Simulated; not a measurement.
# Equation of state of K$_{2}$TiCl$_{6}$ and its gap

A database entry relaxed whole under r2SCAN (Fm-3m):

```
K Ti Cl
1.0
     0.00000    4.90911    4.90911
     4.90911    0.00000    4.90911
     4.90911    4.90911    0.00000
K Ti Cl
2 1 6
Cartesian
  2.4546 2.4546 2.4546
  7.3637 7.3637 7.3637
  0.0000 0.0000 0.0000
  2.3457 4.9091 4.9091
  4.9091 2.3457 4.9091
  7.4725 4.9091 4.9091
  4.9091 7.4725 4.9091
  4.9091 4.9091 2.3457
  4.9091 4.9091 7.4725
```

The cell was scaled uniformly, its shape held, and the atoms relaxed at each volume with plane-wave PAW DFT (r2SCAN, 500 eV, 6×6×6 Γ-centred mesh, fermi-dirac occupations of width 0.020 eV; no spin, no spin-orbit coupling). One row is withheld.

| volume (Å³/atom) | energy over the lowest (meV/atom) | pressure (GPa) | gap over mesh and path (eV) |
| --- | --- | --- | --- |
| 24.713 | 6.0 | 1.30 | 2.341 |
| 25.239 | 2.6 | 0.81 | 2.357 |
| 25.765 | ? | ? | ? |
| 26.290 | 0.0 | 0.03 | 2.388 |
| 26.816 | 0.5 | -0.29 | 2.402 |
| 27.342 | 1.9 | -0.55 | 2.417 |
| 27.868 | 4.1 | -0.77 | 2.431 |

Question: Fit the pressures of the other rows to the third-order Birch-Murnaghan form.

Answer: With f = [(V₀/V)^(2/3) − 1]/2 and P = 3B₀f(1 + 2f)^(5/2)[1 + 3(B₀′ − 4)f/2], least squares gives V₀ = 26.32 Å³ an atom, B₀ = 16.6 GPa and B₀′ = 7.0; the rows miss the fit by less than 0.01 GPa. The slope of the energies differs from these pressures by less than 0.05 GPa.

Question: How does the gap move with volume?

Answer: A parabola in ln(V/V₀) through the other rows has the slope dE_g/d ln V = +0.8 eV at V₀, so by B₀ the gap moves by -45 meV a GPa: it narrows under pressure.

Question: What does the withheld row hold?

Answer: The fit gives 0.38 GPa at 25.765 Å³; the run gave 0.38 GPa and 0.6 meV an atom. Its gap is 2.372 eV, against 2.373 eV from the parabola.

Caveats: the shape of the cell was held; 0 K, fixed nuclei; the symmetry was kept, and this need not be the phase that is stable at 0 K; one mesh for all volumes; r2SCAN gaps lie as a rule under measured ones; the slope of the gap can be off by tens of per cent, more where shallow d levels or spin-orbit coupling act on the edges; pressure is positive in compression.

Timing: 8 timed runs behind this (inputs of 9 atoms) needed 58 to 86 s of wall time each (median 80 s), on 4 threads of Arm Neoverse N1. Launch command: `dft run input.yaml --threads 4 --pin off --max-ram 10240MiB --backend cpu --events-out ev --progress --plain --runs-dir out`. The hosts were shared with other jobs. The program was a development build.
